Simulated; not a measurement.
KSnSb (started from an entry of an open crystallographic database) was relaxed with 4 functionals in a plane-wave code, cell and atoms free, the symmetry of the start kept (meshes: PBE 6×6×2, r2SCAN 6×6×2, PBEsol 6×6×2, LDA 6×6×2). Calculated for a static, non-magnetic cell.

The LDA result:
```cif
data_structure
_symmetry_space_group_name_H-M 'P6_3mc'
_symmetry_Int_Tables_number 186
_cell_length_a 4.3337
_cell_length_b 4.3337
_cell_length_c 12.5709
_cell_angle_alpha 90.000
_cell_angle_beta 90.000
_cell_angle_gamma 120.000
_cell_volume 204.46
loop_
_atom_site_label
_atom_site_type_symbol
_atom_site_symmetry_multiplicity
_atom_site_Wyckoff_symbol
_atom_site_fract_x
_atom_site_fract_y
_atom_site_fract_z
_atom_site_occupancy
K1 K 2 b 0.33333 0.66667 0.70226 1
Sn1 Sn 2 a 0.00000 0.00000 0.00205 1
Sb1 Sb 2 b 0.33333 0.66667 0.38979 1
```

It is hexagonal, P6_3mc (No. 186); a = 4.334 Å, c = 12.571 Å in the conventional setting, 34.08 Å³ an atom. K is surrounded by 4 Sb at 3.44–3.93 Å and 3 Sn at 3.55 Å; Sn is surrounded by 3 Sb at 2.87 Å and 3 K at 3.55 Å; Sb is surrounded by 3 Sn at 2.87 Å and 4 K at 3.44–3.93 Å.

Problem. Order the functionals by the relaxed volume, smallest first.
A. PBEsol
B. PBE
C. LDA
D. r2SCAN

Solution. C (34.08 Å³/atom), A (35.79 Å³/atom), D (36.85 Å³/atom), B (37.95 Å³/atom).

Problem. How does the cell change with PBEsol?

Solution. a = 4.377 Å, c = 12.944 Å; the volume differs by +5.0 % from LDA's. K is surrounded by 4 Sb at 3.52–4.03 Å and 3 Sn at 3.63 Å; Sn is surrounded by 3 Sb at 2.90 Å and 3 K at 3.63 Å; Sb is surrounded by 3 Sn at 2.90 Å and 4 K at 3.52–4.03 Å.

Problem. How does the cell change with PBE?

Solution. a = 4.470 Å, c = 13.163 Å; the volume differs by +11.4 % from LDA's. K has 4 Sb at 3.58–4.09 Å and 3 Sn at 3.71 Å; Sn has 3 Sb at 2.95 Å and 3 K at 3.71 Å; Sb has 3 Sn at 2.95 Å and 4 K at 3.58–4.09 Å.

Problem. Held at the r2SCAN cell, what mean stress do LDA and PBE find, and does its sign point to their own minimum?

Solution. Yes. LDA -1.79 GPa, and its relaxed volume is -7.5 % from r2SCAN's; PBE +0.81 GPa, and its relaxed volume is +3.0 % from r2SCAN's. Compression counts positive, so a positive stress asks for a larger cell.

Wall times with 6 atoms in the input: LDA single point, 5.4 s; PBE band structure, 16 s; PBE relaxation, 20 s; PBEsol relaxation, 24 s; LDA relaxation, 24 s; r2SCAN relaxation, 36 s. They ran on 2 threads of AMD EPYC 7R13 (Zen 3). Launch command: `dft run input.yaml --threads 2 --pin off --max-ram 20275MiB --backend cpu --events-out ev --progress --plain --runs-dir out`. The times give a sense of scale, and aren't a controlled comparison. The hosts were shared, and the program was a development build.
